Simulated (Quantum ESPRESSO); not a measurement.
# TbAs (Fm-3m) in Quantum ESPRESSO: reference runs

Aim: a first look at TbAs with PBE, on the cell as given, then over a range of volumes.

Program: Quantum ESPRESSO 7.5. These are calculated values, not measurements. Logs are shortened: lines on timing, memory, paths and dates and some standing lists are left out, and cuts for length are marked.

## (1) The structure

It takes space group Fm-3m (No. 225, cubic). The conventional cell has a = 5.824 Å, b = 5.824 Å, c = 5.824 Å, α = 90.00°, β = 90.00°, γ = 90.00°. Around Tb (site symmetry m-3m) lie 6 As at 2.91 Å. As (site symmetry m-3m) has 6 Tb at 2.91 Å as nearest neighbours.

## (2) Single point, PBE, collinear spin, ferromagnetic start

pw.in

```
&CONTROL
  calculation = 'scf'
  prefix = 'pwscf'
  outdir = './tmp'
  pseudo_dir = './pseudo'
  tprnfor = .true.
  tstress = .true.
  disk_io = 'nowf'
/
&SYSTEM
  ibrav = 0
  nat = 2
  ntyp = 2
  ecutwfc = 55
  ecutrho = 440
  nbnd = 22
  occupations = 'smearing'
  smearing = 'fd'
  degauss = 0.00367493
  nspin = 2
  starting_magnetization(1) = 0.3158
  starting_magnetization(2) = 0
/
&ELECTRONS
  conv_thr = 4d-10
  electron_maxstep = 120
  mixing_beta = 0.3
/
ATOMIC_SPECIES
Tb   158.9254 Tb.paw.z_19.atompaw.wentzcovitch.v1.2.upf
As    74.9216 As.pbe-n-rrkjus_psl.0.2.UPF
CELL_PARAMETERS angstrom
   0.0000000000    2.9120000000    2.9120000000
   2.9120000000    0.0000000000    2.9120000000
   2.9120000000    2.9120000000    0.0000000000
ATOMIC_POSITIONS crystal
Tb     0.5000000000    0.5000000000    0.5000000000
As     0.0000000000    0.0000000000    0.0000000000
K_POINTS automatic
8 8 8 0 0 0
```

Potentials or basis: SSSP 1.3 efficiency PBE.

Command:

```console
$ OMP_NUM_THREADS=1 pw.x -in pw.in > pw.out
```

pw.out:

```text
This program is part of the open-source Quantum ESPRESSO suite
     for quantum simulation of materials; please cite
         "P. Giannozzi et al., J. Phys.:Condens. Matter 21 395502 (2009);
         "P. Giannozzi et al., J. Phys.:Condens. Matter 29 465901 (2017);
         "P. Giannozzi et al., J. Chem. Phys. 152 154105 (2020);
     in publications or presentations arising from this work. More details at

     file Tb.paw.z_19.atompaw.wentzcovitch.v1.2.upf: wavefunction(s)  6S 0P 5D 0D 4F 0F renormalized
     Message from routine setup:
     using ibrav=0 with symmetry is DISCOURAGED, use correct ibrav instead

     G-vector sticks info
     --------------------
     sticks:   dense  smooth     PW     G-vecs:    dense   smooth      PW
     Sum        1813     925    283                51733    18197    3071

     Using Slab Decomposition

     bravais-lattice index     =            0
     lattice parameter (alat)  =       7.7823  a.u.
     unit-cell volume          =     333.2734 (a.u.)^3
     number of atoms/cell      =            2
     number of atomic types    =            2
     number of electrons       =        24.00
     number of Kohn-Sham states=           22
     kinetic-energy cutoff     =      55.0000  Ry
     charge density cutoff     =     440.0000  Ry
     scf convergence threshold =      4.0E-10
     mixing beta               =       0.3000
     number of iterations used =            8  plain     mixing
     Exchange-correlation= PBE
                           (   1   4   3   4   0   0   0)

     celldm(1)=   7.782251  celldm(2)=   0.000000  celldm(3)=   0.000000
     celldm(4)=   0.000000  celldm(5)=   0.000000  celldm(6)=   0.000000

     crystal axes: (cart. coord. in units of alat)
               a(1) = (   0.000000   0.707107   0.707107 )
               a(2) = (   0.707107   0.000000   0.707107 )
               a(3) = (   0.707107   0.707107   0.000000 )

     reciprocal axes: (cart. coord. in units 2 pi/alat)
               b(1) = ( -0.707107  0.707107  0.707107 )
               b(2) = (  0.707107 -0.707107  0.707107 )
               b(3) = (  0.707107  0.707107 -0.707107 )

     PseudoPot. # 1 for Tb read from file:
     Tb.paw.z_19.atompaw.wentzcovitch.v1.2.upf
     Pseudo is Projector augmented-wave + core cor, Zval = 19.0
     Generated using ATOMPAW code
     Shape of augmentation charge: BESSEL
     Using radial grid of 1111 points,  8 beta functions with:
                l(1) =   0
                l(2) =   0
                l(3) =   1
                l(4) =   1
                l(5) =   2
                l(6) =   2
                l(7) =   3
                l(8) =   3
     Q(r) pseudized with 0 coefficients

     PseudoPot. # 2 for As read from file:
     As.pbe-n-rrkjus_psl.0.2.UPF
     Pseudo is Ultrasoft + core correction, Zval =  5.0
     Generated using "atomic" code by A. Dal Corso  v.5.0.99 svn rev. 10869
     Using radial grid of 1209 points,  4 beta functions with:
                l(1) =   0
                l(2) =   0
                l(3) =   1
                l(4) =   1
     Q(r) pseudized with 0 coefficients

     atomic species   valence    mass     pseudopotential
     Tb               19.00   158.92540     Tb( 1.00)
     As                5.00    74.92160     As( 1.00)

     Starting magnetic structure
     atomic species   magnetization
     Tb              0.316
     As              0.000

     48 Sym. Ops., with inversion, found

   Cartesian axes

     site n.     atom                  positions (alat units)
         1        Tb     tau(   1) = (   0.7071068   0.7071068   0.7071068  )
         2        As     tau(   2) = (   0.0000000   0.0000000   0.0000000  )

     number of k points=    29  Fermi-Dirac smearing, width (Ry)=  0.0037
                       cart. coord. in units 2pi/alat
        k(    1) = (   0.0000000   0.0000000   0.0000000), wk =   0.0019531
        k(    2) = (   0.0883883   0.0883883  -0.0883883), wk =   0.0156250
        k(    3) = (   0.1767767   0.1767767  -0.1767767), wk =   0.0156250
        k(    4) = (   0.2651650   0.2651650  -0.2651650), wk =   0.0156250
        k(    5) = (  -0.3535534  -0.3535534   0.3535534), wk =   0.0078125
        k(    6) = (   0.1767767   0.0000000   0.0000000), wk =   0.0117188
[... 21 lines left out ...]
        k(   28) = (  -0.7071068   0.1767767  -0.0000000), wk =   0.0234375
        k(   29) = (  -0.7071068   0.3535534   0.0000000), wk =   0.0117188

     Dense  grid:    51733 G-vectors     FFT dimensions: (  54,  54,  54)

     Smooth grid:    18197 G-vectors     FFT dimensions: (  40,  40,  40)

     Generating pointlists ...
     new r_m :   0.2917 (alat units)  2.2699 (a.u.) for type    1
     new r_m :   0.2917 (alat units)  2.2699 (a.u.) for type    2

     Initial potential from superposition of free atoms

     starting charge      23.9953, renormalised to      24.0000
     Starting wfcs are   36 randomized atomic wfcs

     Self-consistent Calculation

     iteration #  1     ecut=    55.00 Ry     beta= 0.30
     Davidson diagonalization with overlap
     ethr =  1.00E-02,  avg # of iterations =  6.2

     Threshold (ethr) on eigenvalues was too large:
     Diagonalizing with lowered threshold

     Davidson diagonalization with overlap
     ethr =  8.15E-04,  avg # of iterations =  1.6

     total energy              =    -747.07278833 Ry
     estimated scf accuracy    <       0.19156953 Ry

     total magnetization       =     5.81 Bohr mag/cell
     absolute magnetization    =     5.81 Bohr mag/cell

     iteration #  2     ecut=    55.00 Ry     beta= 0.30
     Davidson diagonalization with overlap
     ethr =  7.98E-04,  avg # of iterations =  2.1
[... 294 lines left out ...]
     total magnetization       =     5.99 Bohr mag/cell
     absolute magnetization    =     6.02 Bohr mag/cell

     iteration # 32     ecut=    55.00 Ry     beta= 0.30
     Davidson diagonalization with overlap
     ethr =  5.34E-12,  avg # of iterations =  2.0

     Magnetic moment per site  (integrated on atomic sphere of radius R)
     atom   1 (R=0.292)  charge= 16.4560  magn=  5.9076
     atom   2 (R=0.292)  charge=  3.9227  magn= -0.0158

     End of self-consistent calculation

 ------ SPIN UP ------------

          k = 0.0000 0.0000 0.0000 (  2277 PWs)   bands (ev):

   -35.1841 -11.6466 -11.6466 -11.6466  -0.0102   6.5474   6.5474   6.5474
     6.7319   6.7319   6.7319   7.6400  11.6942  11.6942  11.6942  12.3436
    12.3436  12.3436  13.0561  13.0561  14.4602  19.0031

          k = 0.0884 0.0884-0.0884 (  2298 PWs)   bands (ev):

   -35.1828 -11.6815 -11.6495 -11.6495   0.1703   6.5408   6.5578   6.5578
     6.7247   6.7247   6.7322   7.6445  10.2802  10.7629  10.7629  12.6634
    12.6634  12.7839  14.2125  14.2125  15.5929  19.5916
[... 103 lines left out ...]
          k = 0.0000-0.5303 0.5303 (  2303 PWs)   bands (ev):

   -35.1721 -11.7986 -11.7720 -11.7010   1.1669   6.6163   6.6295   6.6328
     6.6754   6.6860   6.6913   7.6947   8.3214   8.5121   9.5909  12.3335
    15.1803  15.5345  15.5988  16.1006  17.6467  20.3575

          k =-0.7071 0.0000 0.0000 (  2272 PWs)   bands (ev):

   -35.1719 -11.8297 -11.7203 -11.7203   0.9249   6.5998   6.5998   6.6367
     6.6854   6.6854   6.6895   7.6970   8.3846  10.4433  10.4898  10.4898
    14.1633  14.9898  15.7629  15.7629  16.5079  21.4708

          k = 0.3536 0.1768 0.0000 (  2295 PWs)   bands (ev):

   -35.1771 -11.7780 -11.6969 -11.6678   0.8638   6.5578   6.5867   6.6100
     6.6941   6.7071   6.7178   7.6672   7.9957   9.6065   9.7269  12.4650
    14.0888  14.8061  14.8299  16.5428  18.7324  20.2604
[... 25 lines left out ...]
          k = 0.0000-0.3536 0.5303 (  2284 PWs)   bands (ev):

   -35.1727 -11.8013 -11.7618 -11.6954   1.2544   6.6219   6.6352   6.6455
     6.6589   6.6924   6.6935   7.6903   7.7694   8.7928   9.1141  13.9084
    13.9272  15.0886  15.5919  16.8304  18.9029  20.3706

          k =-0.7071 0.1768-0.0000 (  2288 PWs)   bands (ev):

   -35.1719 -11.8138 -11.7364 -11.7245   1.0539   6.6094   6.6130   6.6354
     6.6791   6.6857   6.6896   7.6970   8.4462   9.3590   9.4225  12.0366
    14.5734  15.3319  15.7684  15.8025  17.2086  20.8512

          k =-0.7071 0.3536 0.0000 (  2268 PWs)   bands (ev):

   -35.1718 -11.7752 -11.7752 -11.7287   1.1927   6.6268   6.6268   6.6420
     6.6609   6.6877   6.6877   7.6969   8.6612   8.7183   8.7183  13.8740
    13.8740  14.7288  15.7739  15.8273  20.4503  20.5890

 ------ SPIN DOWN ----------

          k = 0.0000 0.0000 0.0000 (  2277 PWs)   bands (ev):

   -32.5654  -9.7532  -9.7532  -9.7532   0.0561  10.3876  10.3876  10.3876
    10.6862  11.7134  11.7134  11.7134  12.5086  12.5086  12.5086  12.8073
    12.8073  12.8073  13.7650  13.7650  14.7019  19.2034

          k = 0.0884 0.0884-0.0884 (  2298 PWs)   bands (ev):

   -32.5636  -9.8007  -9.7567  -9.7567   0.2451   9.8290  10.2061  10.2061
    10.6893  11.6242  11.6769  11.6769  11.7141  11.8173  11.8173  13.1853
    13.1853  13.2849  14.8616  14.8616  15.8234  19.8385
[... 103 lines left out ...]
          k = 0.0000-0.5303 0.5303 (  2303 PWs)   bands (ev):

   -32.5494  -9.9498  -9.9187  -9.8223   1.2160   8.4311   8.7335   9.6020
    10.8038  11.1414  11.1682  11.2417  11.5447  11.6060  11.7865  12.9108
    15.8989  16.2423  16.2873  16.9114  18.2118  20.6680

          k =-0.7071 0.0000 0.0000 (  2272 PWs)   bands (ev):

   -32.5491  -9.9902  -9.8476  -9.8476   0.9506   8.6215  10.0891  10.0891
    10.7744  10.8064  11.1779  11.3542  11.3542  11.6123  12.0161  12.0161
    14.9912  15.4612  16.5427  16.5427  17.4317  21.6435

          k = 0.3536 0.1768 0.0000 (  2295 PWs)   bands (ev):

   -32.5560  -9.9297  -9.8179  -9.7796   0.9498   8.0319   9.5874   9.7007
    10.7396  11.2360  11.2505  11.3164  11.6157  11.6350  11.7434  13.0050
    14.8336  15.3793  15.4107  17.0803  19.1220  20.9930
[... 25 lines left out ...]
          k = 0.0000-0.3536 0.5303 (  2284 PWs)   bands (ev):

   -32.5503  -9.9583  -9.9019  -9.8157   1.3191   7.9023   8.9719   9.2364
    10.7972  11.1597  11.1722  11.2109  11.5947  11.5975  11.7484  14.4567
    14.4686  15.8518  16.2740  17.6057  19.4000  20.8003

          k =-0.7071 0.1768-0.0000 (  2288 PWs)   bands (ev):

   -32.5491  -9.9695  -9.8687  -9.8550   1.0909   8.6763   9.3472   9.4517
    10.8063  11.0972  11.1721  11.2578  11.5173  11.6082  11.8201  12.6665
    15.2904  16.0048  16.5500  16.5948  17.8758  21.1260

          k =-0.7071 0.3536 0.0000 (  2268 PWs)   bands (ev):

   -32.5491  -9.9193  -9.9193  -9.8622   1.2419   8.6928   8.9107   8.9107
    10.8061  11.1555  11.1555  11.2168  11.5926  11.5926  11.7673  14.3919
    14.3919  15.4192  16.5574  16.7364  20.8548  21.2904

     the Fermi energy is    10.9515 ev

!    total energy              =    -747.21007924 Ry
     estimated scf accuracy    <          5.4E-11 Ry
     smearing contrib. (-TS)   =      -0.00103111 Ry
     internal energy E=F+TS    =    -747.20904812 Ry

     The total energy is F=E-TS. E is the sum of the following terms:
     one-electron contribution =    -144.48727029 Ry
     hartree contribution      =      85.80156311 Ry
     xc contribution           =     -35.13585988 Ry
     ewald contribution        =    -179.61550312 Ry
     one-center paw contrib.   =    -473.77197794 Ry

     total magnetization       =     5.99 Bohr mag/cell
     absolute magnetization    =     6.02 Bohr mag/cell

     convergence has been achieved in  32 iterations

     Forces acting on atoms (cartesian axes, Ry/au):

     atom    1 type  1   force =     0.00000000    0.00000000   -0.00000000
     atom    2 type  2   force =    -0.00000000   -0.00000000    0.00000000

     Total force =     0.000000     Total SCF correction =     0.000000

     Computing stress (Cartesian axis) and pressure

          total   stress  (Ry/bohr**3)                   (kbar)     P=       12.85
   0.00008735   0.00000000  -0.00000000           12.85        0.00       -0.00
   0.00000000   0.00008735  -0.00000000            0.00       12.85       -0.00
  -0.00000000  -0.00000000   0.00008735           -0.00       -0.00       12.85

=------------------------------------------------------------------------------=
   JOB DONE.
=------------------------------------------------------------------------------=
```

It took 5.5 min on 1 thread of Arm Neoverse V1, shared host; peak memory 0.58 GiB.

Results:

```
Free energy                                           : -10166.3110 eV
Pressure                                              : 1.3 GPa
Band gap on the k mesh                                : none (metal or under the smearing width)
Net moment                                            : 5.99 μB per cell
Absolute moment                                       : 6.02 μB per cell
Site moments                                          : Tb +5.91; As -0.02 μB
Valence electrons inside the program's atomic spheres : Tb 16.46; As 3.92
```

Levels at points of the mesh, in eV from the Fermi level:
Spin up:
```
             k point  band 11  band 12  band 13  band 14  band 15  band 16  band 17  band 18  band 19  band 20
  (0.00, 0.00, 0.00)    -4.22    -3.31     0.74     0.74     0.74     1.39     1.39     1.39     2.10     2.10
 (0.00, 0.00, -0.50)    -4.26    -4.22    -3.27    -2.09    -2.09     3.95     3.95     3.99     4.25     7.69
(0.00, -0.50, -0.50)    -4.26    -3.25    -2.57    -0.51    -0.46    -0.46     3.21     4.04     4.81     4.81
```
Spin down:
| k point | band 5 | band 6 | band 7 | band 8 | band 9 | band 10 | band 11 | band 12 | band 13 | band 14 |
| --- | --- | --- | --- | --- | --- | --- | --- | --- | --- | --- |
| (0.00, 0.00, 0.00) | -10.90 | -0.56 | -0.56 | -0.56 | -0.27 | 0.76 | 0.76 | 0.76 | 1.56 | 1.56 |
| (0.00, 0.00, -0.50) | -9.35 | -4.20 | -1.88 | -1.88 | -0.19 | 0.21 | 0.24 | 0.24 | 0.64 | 0.64 |
| (0.00, -0.50, -0.50) | -10.00 | -2.33 | -0.86 | -0.86 | -0.18 | -0.15 | 0.23 | 0.40 | 0.40 | 0.66 |

Caveat: the magnetic or orbital state may not be the lowest; spin-orbit coupling is left out, which moves the levels of the heavy elements; without U or exact exchange the f levels are misplaced, which can close gaps and shift moments and volumes. The state reached can hang on the start; a lower one may exist.

(Part 1 of 2 ends here.)
